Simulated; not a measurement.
Which way does ZrO2 + SnSe2 ⇌ ZrSe2 + SnO2 run?

Plane-wave DFT with scalar-relativistic PAW potentials, cutoff 420 eV, Γ-centred meshes chosen by cell and gap, Gaussian smearing with energies taken to zero width. Every cell was relaxed (cell and atoms) in a run of its own, within the symmetry of its start. Functional: PBE+D3(BJ).

Total energies hold large constants for each element; a whole number of eV per atom of each element is taken off below, which cancels in a balanced reaction.

| compound | lowest structure computed | structures tried | V (Å³/atom) | gap on mesh (eV) | E (eV per formula unit, common shift removed) |
| --- | --- | --- | --- | --- | --- |
| ZrO2 | P2_1/c | 4 | 11.78 | 3.64 | -10.7739 |
| SnSe2 | P-3m1 | 1 | 25.58 | 0.35 | -2.4228 |
| ZrSe2 | P-3m1 | 1 | 24.32 | 0.02 | -5.2183 |
| SnO2 | P4_2/mnm | 4 | 12.37 | 0.84 | -5.6239 |

Work out the reaction energy at 0 K.

ΔE = E(ZrSe2) + E(SnO2) − E(ZrO2) − E(SnSe2) = 2.354 eV, or 227 kJ per mole of reaction (392 meV/atom). The left side is lower: Zr takes O and Sn takes Se. Pauling's electronegativities (Zr 1.33, Sn 1.96; O 3.44, Se 2.55) would pair Zr with O, the most ionic bond; the result follows that. All four are computed as solids; where they are solids at ordinary conditions entropy changes little. A lower structure that wasn't tried would shift the value, and mixed crystals may lie lower than either side.

Timing: 4 timed runs behind this (PBE+D3(BJ) cell relaxation; inputs of 3 to 12 atoms) took 5.8 s to 4 min of wall time each, on 2 to 4 threads of various Arm Neoverse and Intel Xeon processors. Launch command of the longest: `dft run input.yaml --threads 4 --pin off --max-ram 10240MiB --backend cpu --events-out ev --progress --plain --runs-dir out`. The hosts were shared with other jobs. The program was a development build.
